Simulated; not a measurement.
Crystal: LaScSi.

```
La Sc Si
1.0
    -2.17658    2.17658    8.14266
     2.17658   -2.17658    8.14266
     2.17658    2.17658   -8.14266
La Sc Si
2 2 2
Direct
  0.67689 0.67689 0.00000
  0.32311 0.32311 0.00000
  0.00000 0.50000 0.50000
  0.50000 0.00000 0.50000
  0.88191 0.88191 0.00000
  0.11809 0.11809 0.00000
```

The cell comes from a database or a generator and needn't be the stable form of this composition.

```yaml
Program: an electronic-structure code
Task: single point
Functional: PBE
Potentials_or_basis: built-in PAW
Cutoff: "420 eV (not typed: the program's choice for these potentials)"
k_mesh: 9 × 9 × 9
Occupations: fermi-dirac, width 0.05 eV
Spin: no spin polarisation
```

On this cell: pressure -1.0 GPa; largest force 0.088 eV/Å; band gap on the k mesh none (metal or under the smearing width).

The same run follows on a disturbed copy (atoms moved at random, drawn with an rms of 0.05 Å):

```xyz
6
Lattice="-2.1766 2.1766 8.1427 2.1766 -2.1766 8.1427 2.1766 2.1766 -8.1427" Properties=species:S:1:pos:R:3 pbc="T T T"
La   -0.0207    0.0510   11.0373
La   -0.0293    0.0248    5.2397
Sc    2.1614    0.0102   -0.0372
Sc   -0.0048    2.2135   -0.0290
Si   -0.0182   -0.0113   14.3433
Si   -0.0192    0.0260    1.9032
```

Task: What changes?

Result: The energy (extrapolated to zero smearing) moves by +2.3 meV/atom; pressure -1.1 GPa; largest force 0.279 eV/Å; band gap on the k mesh none (metal or under the smearing width).

Forces on the atoms (eV/Å):
```
La   0.005 -0.090 -0.264
La   0.047 -0.055  0.091
Sc   0.024  0.120  0.095
Sc  -0.085 -0.160  0.084
Si  -0.007  0.141  0.034
Si   0.015  0.044 -0.041
```

Stress tensor (GPa, compression positive):
```
-0.83  0.00 -0.02
 0.00 -0.83 -0.21
-0.02 -0.21 -1.64
```

Of two timed runs behind this (PBE single point; inputs of 6 atoms), the shorter needed 13 s of wall time and the longer 1.7 min, on 2 threads of Arm Neoverse V1. Launch command: `dft run input.yaml --threads 2 --pin off --max-ram 5120MiB --backend cpu --events-out ev --progress --plain --runs-dir out`. The hosts were shared with other jobs. The program was a development build.
